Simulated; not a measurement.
## What is wrong with this input? (Te2Mo)

Intended: Te2Mo, LDA, plane waves and PAW. The input:

```yaml
crystal:
  lattice:
    - [6.3616090156, 0.0, 0.0]
    - [0.0, 3.48040306, 0.0]
    - [-0.0857412231, 0.0, 36.1758904685]
  atoms:
    - { symbol: Te, position: [0.07915213, 0.75, 0.44347268] }
    - { symbol: Te, position: [0.92084787, 0.25, 0.55652732] }
    - { symbol: Te, position: [0.5707489, 0.25, 0.45929642] }
    - { symbol: Te, position: [0.4292511, 0.75, 0.54070358], spin: 2.0 }
    - { symbol: Mo, position: [0.81865244, 0.75, 0.50253463] }
    - { symbol: Mo, position: [0.18134756, 0.25, 0.49746537] }
basis:
  ecutwfc: 420
kpoints:
  mp_grid: { grid: [6, 10, 1] }
hamiltonian:
  xc: lda
scf:
  occupations: { method: gaussian, width: 0.1 }
output:
  forces: true
  stress: true
  eigenvalues: true
  populations: true
magnetization:
  spin_polarized: false
```

Command:

```bash
dft run input.yaml --threads 1 --pin off --max-ram 2560MiB --backend cpu --events-out ev --progress --plain --runs-dir out
```

From the log:

```text
Error: inconsistent input (magnetization.spin_polarized): false but per-atom `spin:`, `per_species`, `initial_magnetization`, `magnetic_field`, or `spin_locking` is set
```

Question: Why did this happen?

Answer: The fault is starting moments without spin polarisation. Moments need two spin channels. The cure is the moments removed, as this run is meant to be without spin (a magnetic crystal would need spin polarisation switched on instead).

Fix:

```diff
 crystal:
   atoms:
-    - { symbol: Te, position: [0.4292511, 0.75, 0.54070358], spin: 2.0 }
+    - { symbol: Te, position: [0.4292511, 0.75, 0.54070358] }
-magnetization:
-  spin_polarized: false
```

With the mended input the run converges and gives a pressure of -0.89 GPa, a largest force of 0.479 eV/Å.

The mended run took 86 s on 1 thread of Intel(R) Xeon(R) Processor @ 2.70GHz, on a shared host, peak memory 1.1 GiB.